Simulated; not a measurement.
All numbers below come from an electronic-structure code, DFT PBE, scalar-relativistic, plane waves, PAW. All cells share a 420 eV cutoff and Γ-centred k meshes spaced at most 0.3 Å⁻¹ (0.19 for metals, 2π included).

Temperature and zero-point effects are left out. The comparison covers the computed candidates alone. For metals, differences of a few meV/atom aren't resolved. Spin–orbit coupling is left out. No run is spin-polarised.

4 distinct structures were compared, and only named types are asked about.

Question: Which is lower for HfTe3, the Na3As or the Cu3Au (L1_2) structure, and by how much?

Answer: The Na3As structure, by 571 meV/atom. It takes 27.2 Å³/atom against 26.6.

Question: Which is lower for HfTe3, the Na3As or the BiF3 (D0_3) structure, and by how much?

Answer: The Na3As structure, by 252 meV/atom. It takes 27.2 Å³/atom against 25.5.

Question: Which is lower for HfTe3, the Cu3Au (L1_2) or the BiF3 (D0_3) structure, and by how much?

Answer: The BiF3 (D0_3) structure, by 319 meV/atom. It takes 25.5 Å³/atom against 26.6.

Time and hardware: 6 of the runs behind this (PBE cell relaxation; inputs of 2 to 8 atoms) took 14 s to 8.4 min of wall time each (median 52 s), on 1 to 8 threads of various Intel Xeon processors (where recorded). Some hosts were shared, and the program was a development build.
